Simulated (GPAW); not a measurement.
Ti:

```
Ti
1.0
     2.95000    0.00000    0.00000
    -1.47500    2.55477    0.00000
     0.00000    0.00000    4.68000
Ti
2
Direct
  0.66667 0.33333 0.75000
  0.33333 0.66667 0.25000
```

- Program: GPAW 26.7.0
- Task: relaxation of cell and atoms
- Functional: PBE
- Dispersion: D4
- Potentials or basis: GPAW PAW data sets (gpaw-data 1.2.1)
- Cutoff: 600 eV
- Basis: pw
- k mesh: 10 × 10 × 6
- Occupations: fermi-dirac, width 0.05 eV
- Spin: no spin polarisation

At the start: pressure -3.8 GPa; volume 17.64 Å³/atom.

Problem. How do energy, volume and symmetry change on relaxing?

Solution. Over 6 steps the energy falls by 4.0 meV/atom and the volume is 17.05 Å³/atom (-3.3 %); space group P6_3/mmc (No. 194, to 0.05 Å).

The path:
| step | energy change (eV) | largest force (eV/Å) | pressure (GPa) | volume (Å³) |
| --- | --- | --- | --- | --- |
| 1 | 0.0000 | 0.0000 | -3.81 | 35.27 |
| 2 | -0.0048 | 0.0000 | -2.87 | 34.96 |
| 3 | -0.0077 | 0.0000 | 0.09 | 34.04 |
| 4 | -0.0078 | 0.0000 | 0.01 | 34.06 |
| 5 | -0.0079 | 0.0000 | -0.06 | 34.08 |
| 6 | -0.0081 | 0.0000 | -0.09 | 34.09 |

Final structure:
```
CELL_PARAMETERS angstrom
2.92052 0.00000 0.00000
-1.46026 2.52925 0.00000
0.00000 0.00000 4.61531
ATOMIC_POSITIONS crystal
Ti 0.66667 0.33333 0.75000
Ti 0.33333 0.66667 0.25000
```

Caveat: the real-space grid changes only in steps as the cell moves; pairwise dispersion overbinds metals, which lowers pressure and volume.

Time and hardware: the PBE+D4 cell relaxation behind this (2 atoms in its input) needed 3.2 min (wall time) on one thread of Arm Neoverse V1. The host was shared, so the time is rough.
